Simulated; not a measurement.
Crystal: HgF2.

```
Hg F
1.0
     0.00000    2.77000    2.77000
     2.77000    0.00000    2.77000
     2.77000    2.77000    0.00000
Hg F
1 2
Direct
  0.00000 0.00000 0.00000
  0.75000 0.75000 0.75000
  0.25000 0.25000 0.25000
```

Base run:

| Item | Value |
| --- | --- |
| Program | unnamed code |
| Functional | LDA |
| Potentials or basis | built-in PAW |
| Cutoff | 420 eV |
| Density cutoff | 1680 eV |
| k mesh | 8 × 8 × 8 |
| Occupations | fermi-dirac, width 0.05 eV |
| Spin | no spin polarisation |

Its results: band gap on the k mesh 0.70 eV, direct; pressure -5.0 GPa.

Task: The run is repeated on the same cell with these changes: functional from LDA to PBEsol. What comes out?

Result: Band gap on the k mesh 0.80 eV, direct; pressure -0.1 GPa.

PBEsol binds less tightly than LDA, so the same cell stands under more pressure.

Caveats: spin-orbit coupling is left out, which moves the levels of the heavy elements; the PAW data sets come from PBE, with cores solved anew for the run's functional, which leaves a small shift of forces and pressure.

Not every run made on this cell is shown here.

Wall-clock times with 3 atoms in the input: PBEsol band structure, 4.1 s on 2 threads of Arm Neoverse N1; LDA band structure, 4.8 s on one thread of Intel Xeon at 2.3 GHz. This isn't a like-for-like benchmark. The hosts were shared, so the times are rough. The program was a development build.
